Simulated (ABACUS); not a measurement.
The system is LiTiTe2.

```
Te Ti Li
1.0
     4.00215    0.00000    0.00000
    -2.00107    3.46596    0.00000
     0.00000    0.00000    6.87855
Te Ti Li
2 1 1
Cartesian
  2.0011 1.1553 5.2371
  0.0000 2.3106 1.6415
  0.0000 0.0000 0.0000
  0.0000 0.0000 3.4393
```

The cell comes from a database or a generator and needn't be the stable form of this composition.

```yaml
Program: ABACUS 3.10.1
Task: single point
Functional: PBE
Potentials_or_basis: PseudoDojo NC SR 0.4.1 PBE standard
Cutoff: 1143 eV
Density_cutoff: 4572 eV
Basis: plane waves
k_mesh: 8 × 8 × 4
Occupations: fermi-dirac, width 0.05 eV
Spin: no spin polarisation
```

On this cell: pressure -0.8 GPa; largest force 0.049 eV/Å; band gap on the k mesh none (metal or under the smearing width).

The same run follows on a disturbed copy (atoms moved at random, drawn with an rms of 0.05 Å):

```
CELL_PARAMETERS angstrom
4.00215 0.00000 0.00000
-2.00107 3.46596 0.00000
0.00000 0.00000 6.87855
ATOMIC_POSITIONS crystal
Te 0.67224 0.34151 0.74551
Te 0.33523 0.66402 0.23589
Ti 0.99651 0.00031 0.99318
Li 0.99319 0.00035 0.49589
```

Q: What does the disturbed cell give?

A: The energy (extrapolated to zero smearing) moves by +4.7 meV/atom; pressure -1.6 GPa; largest force 0.425 eV/Å; band gap on the k mesh none (metal or under the smearing width).

Forces on the atoms (eV/Å):
```
Te  -0.049 -0.105  0.408
Te  -0.083  0.061 -0.238
Ti   0.087  0.029 -0.124
Li   0.045  0.015 -0.046
```

Stress tensor (GPa, compression positive):
```
-1.96  0.03 -0.08
 0.03 -1.68  0.25
-0.08  0.25 -1.22
```

Time and hardware: of two timed runs behind this (PBE single point; inputs of 4 atoms), the shorter needed 24 s of wall time and the longer 86 s, on 4 MPI ranks of Intel Xeon 6975P-C (Granite Rapids). Launch command: `OMP_NUM_THREADS=1 mpirun -np 4 abacus > log`. The hosts were shared, so the times are rough.
